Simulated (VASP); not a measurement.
# TlCl: forms and broadenings of the independent-particle spectrum

TlCl, Pm-3m (no. 221), 2 atoms in the cell. PBE, independent-particle dielectric function; PAW potentials Tl_d, Cl (PBE set).

## Input

INCAR.step1:
```
SYSTEM = TlCl
EDIFF    = 1E-8           ! SCF threshold, eV
ENCUT    = 300            ! plane-wave cutoff, eV
ISMEAR   = 0              ! smearing method
KPAR     = 4            
LASPH    = .TRUE.         ! aspherical terms in the spheres
LCHARG   = .FALSE.        ! write CHGCAR
LEPSILON = .TRUE.         ! dielectric tensor by DFPT
LWAVE    = .FALSE.        ! write WAVECAR
PREC     = Accurate       ! precision mode
SIGMA    = 0.02           ! smearing width, eV
```

INCAR.step2, as INCAR.step1 but for:
```
- LEPSILON = .TRUE.
- LWAVE = .FALSE.
+ LWAVE = .TRUE.
+ NBANDS = 42
```

INCAR.step3, as INCAR.step2 but for:
```
- EDIFF = 1E-8
- LWAVE = .TRUE.
+ ALGO = None
+ CSHIFT = 0.1
+ EDIFF = 1E-7
+ ISTART = 1
+ LOPTICS = .TRUE.
+ LWAVE = .FALSE.
+ NEDOS = 2000
+ NELM = 1
```

INCAR.step4, as INCAR.step3 but for:
```
+ LNABLA = .TRUE.
```

INCAR.step5, as INCAR.step4 but for:
```
- LNABLA = .TRUE.
+ IPEAD = 3
+ LPEAD = .TRUE.
```

INCAR.step6, as INCAR.step5 but for:
```
- IPEAD = 3
+ IPEAD = 2
```

INCAR.step7 changes the same tag again: IPEAD = 4.

INCAR.step8, as INCAR.step7 but for:
```
- CSHIFT = 0.1
- IPEAD = 4
- LPEAD = .TRUE.
+ CSHIFT = 0.05
```

INCAR.step9, as INCAR.step8 but for:
```
- CSHIFT = 0.05
+ CSHIFT = 0.2
```

INCAR.step10 changes the same tag again: CSHIFT = 0.03.

INCAR.step11, as INCAR.step10 but for:
```
- CSHIFT = 0.03
- ISMEAR = 0
+ CSHIFT = 0.1
+ ISMEAR = -5
```

INCAR.step12, as INCAR.step11 but for:
```
- ISMEAR = -5
- SIGMA = 0.02
+ ISMEAR = 0
+ SIGMA = 0.2
```

INCAR.step13, as INCAR.step12 but for:
```
- SIGMA = 0.2
+ OMEGAMAX = 12
+ SIGMA = 0.02
```

INCAR.step14, as INCAR.step13 but for:
```
- OMEGAMAX = 12
+ OMEGAMAX = 60
```

KPOINTS:
```
k-points
0
Gamma
  10 10 10
```

POSCAR:
```
TlCl
1.0
    3.8340000000      0.0000000000      0.0000000000
    0.0000000000      3.8340000000      0.0000000000
    0.0000000000      0.0000000000      3.8340000000
Tl Cl
1 1
Direct
    0.0000000000      0.0000000000      0.0000000000
    0.5000000000      0.5000000000      0.5000000000
```

Commands (each step's output is kept before the next begins):
```
cat potpaw_PBE.64/Tl_d/POTCAR potpaw_PBE.64/Cl/POTCAR > POTCAR
cp INCAR.step1 INCAR
mpirun -np 4 vasp_std > vasp.out
rm WAVECAR CHG
cp INCAR.step2 INCAR
mpirun -np 4 vasp_std > vasp.out
cp INCAR.step3 INCAR
mpirun -np 4 vasp_std > vasp.out
cp INCAR.step4 INCAR
mpirun -np 4 vasp_std > vasp.out
cp INCAR.step5 INCAR
mpirun -np 4 vasp_std > vasp.out
cp INCAR.step6 INCAR
mpirun -np 4 vasp_std > vasp.out
cp INCAR.step7 INCAR
mpirun -np 4 vasp_std > vasp.out
cp INCAR.step8 INCAR
mpirun -np 4 vasp_std > vasp.out
cp INCAR.step9 INCAR
mpirun -np 4 vasp_std > vasp.out
cp INCAR.step10 INCAR
mpirun -np 4 vasp_std > vasp.out
cp INCAR.step11 INCAR
mpirun -np 4 vasp_std > vasp.out
cp INCAR.step12 INCAR
mpirun -np 4 vasp_std > vasp.out
cp INCAR.step13 INCAR
mpirun -np 4 vasp_std > vasp.out
cp INCAR.step14 INCAR
mpirun -np 4 vasp_std > vasp.out
```

## Result

- Direct gap on the mesh (eV): 2.08
- Gap on the mesh (eV): 2.08
- Bands: 42

One ground state, settings moved in the last step alone:

| Settings | ε at zero frequency | Mean energy of the absorption, weighted by Im ε (eV) | Time (s) |
|---|---|---|---|
| longitudinal form, CSHIFT 0.1 | 5.78 | 8.14 | 3 |
| transversal form (LNABLA) | 6.05 | 8.44 | 3 |
| finite differences (LPEAD), order 3 | 5.78 | 8.15 | 5 |
| finite differences (LPEAD), order 2 | 5.77 | 8.15 | 5 |
| finite differences (LPEAD), order 4 | 5.78 | 8.15 | 7 |
| CSHIFT 0.2 | 5.78 | 8.17 | 3 |
| tetrahedron method | 5.69 | 8.21 | 4 |
| SIGMA 0.2 | 5.79 | 8.14 | 3 |
| OMEGAMAX 12, which cuts the spectrum short | 5.21 | – | 3 |
| OMEGAMAX 60 | 5.78 | 8.14 | 2 |

The mean energy covers the spectrum up to 20 eV.

On the same mesh, density-functional perturbation theory with local fields gives ε = 5.32.

Limits: Spin-orbit coupling is left out, which can matter with atoms this heavy.

VASP 6.6.1 took 112 s on 4 cores (Intel Xeon Platinum 8488C (Sapphire Rapids)), a shared host.
